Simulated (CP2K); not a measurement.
Runs of CP2K 2026.2 on PtS. Symmetry: P4_2/mmc, No. 131, tetragonal system. The conventional cell has a = 3.494 Å, b = 3.494 Å, c = 6.116 Å, α = 90.00°, β = 90.00°, γ = 90.00°. Around Pt (site symmetry mmm) lie 4 S at 2.32 Å. S (site symmetry -4m2) is surrounded by 4 Pt at 2.32 Å. The cell comes from a database or a generator and needn't be the stable form of this composition.

```tsv
level	cutoff radius of the dispersion sum (A)	cutoff of the non-local correlation (Ry)	gap on the mesh (eV)	pressure (GPa)	relaxed volume (Å³/atom)
PBEsol+D3	20	-	0.31	0.0	(a)
PBEsol+rVV10	-	300	0.24	0.0	18.44
PBEsol+D3(BJ)	20	-	0.29	0.0	18.04
PBEsol+D4	20	-	0.27	0.0	18.21
PBEsol	-	-	0.23	0.0	(b)
```

Alike in all rows: task relaxation of cell and atoms; potentials or basis POTENTIAL_UZH Pt GTH-PBE-q18, S GTH-PBE-q6; DZVP-MOLOPT-PBE-GTH basis; no spin polarisation; cell relaxed; k mesh 6 × 6 × 4; smearing fermi-dirac 0.05 eV.

Question: Estimate the missing entries.

Answer: (a) 18.10; (b) 18.52.

Caveats: the potentials were made for another functional, which shifts forces and pressure; spin-orbit coupling is left out, which moves the levels of the heavy elements; the basis of atomic orbitals isn't converged, which shifts pressures, moduli and gaps.

A k mesh can miss the band edges, and the runs leave out spin-orbit coupling on Pt.

Time and hardware: 5 timed runs behind this (inputs of 4 atoms) needed 2.7 to 4.2 min of wall time each (median 3.3 min), on one thread of Arm Neoverse V2. For example: PBEsol+D3 cell relaxation, 2.7 min; PBEsol cell relaxation, 2.7 min; PBEsol+D3(BJ) cell relaxation, 3.3 min; PBEsol+D4 cell relaxation, 4.2 min. This isn't a like-for-like benchmark. The hosts were shared with other jobs, which can slow a run.
